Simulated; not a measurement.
**Lu on a Zn site in ZnO, calculated**

Computed with a plane-wave PAW code (scalar-relativistic, PAW set soft_2): PBE, collinear spin where a state has unpaired electrons to hold, 420 eV cutoff, k-mesh 2×2×2 shifted by half a step.

The relaxed host crystal (Kohn–Sham gap 0.74 eV over the whole zone):

```cif
data_structure
_symmetry_space_group_name_H-M 'P 1'
_symmetry_Int_Tables_number 1
_cell_length_a 3.2794
_cell_length_b 3.2794
_cell_length_c 5.2932
_cell_angle_alpha 90.000
_cell_angle_beta 90.000
_cell_angle_gamma 120.000
_cell_volume 49.30
loop_
_atom_site_label
_atom_site_type_symbol
_atom_site_fract_x
_atom_site_fract_y
_atom_site_fract_z
_atom_site_occupancy
Zn1 Zn 0.66667 0.33333 0.50060 1
Zn2 Zn 0.33333 0.66667 0.00060 1
O1 O 0.66667 0.33333 0.87971 1
O2 O 0.33333 0.66667 0.37971 1
```

Supercell of 36 atoms, rows of the matrix [[1,2,1],[-2,-1,1],[1,-1,1]] times the cell vectors; Lu on a Zn site at (0.667, 0.333, 0.501) in fractions of the cell above. Atoms are relaxed at the host's cell; charged cells sit in a uniform background.

Task: How does the lattice relax around the defect, and where do the electrons go?

Result: Distances from the Lu atom (Å), by shell of the perfect crystal:

```
shell      perfect crystal            charge +1             charge 0
  4 O                 2.00                 2.10                 2.10
12 Zn  3.27 (3.25 to 3.28)  3.33 (3.29 to 3.35)  3.33 (3.29 to 3.35)
  1 O                 3.29                 3.14                 3.13
```

| charge | moment of the cell (μB) | moment on Lu (μB) | 4f electrons on Lu | gap of the cell on the mesh (eV) | carriers |
| --- | --- | --- | --- | --- | --- |
| +1 | 0.00 | 0.00 | – | 2.07 | none in the bands |
| 0 | 0.48 | 0.00 | 14.0 | 0.00 | in a band of the host or near its edge |

On this mesh the host's own supercell has a gap of 1.98 eV.

At charge 0 a carrier lies in a band of the host or at its edge (levels aligned by the semicore states), so it isn't shown to be bound to the defect (semilocal functionals spread carriers too far and can miss a bound one), and no level is taken from that state.

No formation energy is given, since the neutral cell holds a carrier in a band.

Caveats: semilocal functionals make gaps too small, which shifts levels too; small supercell, so energies and levels can be off by tenths of an eV; the atoms kept the symmetry of the start, so a distorted state could lie lower.

Lu behaves here as a trivalent ion on a divalent site, with one valence electron more than the Zn–O bonding needs. In the neutral cell that electron doesn't enter the 4f shell, which is already full with 14.0 electrons. It probably occupies the Zn 4s-derived conduction band, and the fractional cell moment of 0.48 μB, with none on Lu, fits a partly polarised band electron better than a localised spin.

The nearly identical relaxation in both charge states points the same way. The four nearest O atoms move out from 2.00 to 2.10 Å because Lu³⁺ is larger than Zn²⁺. The further O moves in to 3.14 Å at charge +1, probably drawn by the higher cation charge, but remains well beyond bonding distance.

The 2.07 eV gap at charge +1 shouldn't be read as a widening of the band gap by Lu: the shifted mesh misses the zone centre, where the dispersive conduction band has its minimum. Whether Lu would yield free electrons in real crystals also depends on compensation by acceptor defects.

Timing: 6 of the runs behind this took 1.7 to 93 s of wall time each (median 12 s), on 8 threads of Arm Neoverse V1. Among them: PBE single point (36 atoms), 7.4 s; PBE cell relaxation (4 atoms), 7.5 s; PBE phonon run, 17 s; PBE relaxation (2 runs, 36 atoms), 18 to 93 s each. Launch command: `dft run input.yaml --threads 8 --pin off --max-ram 16384MiB --backend cpu --events-out ev --progress --plain --runs-dir out`. Each time covers all that its run computed. The machines were shared, so the times are rough. The program was a development build.
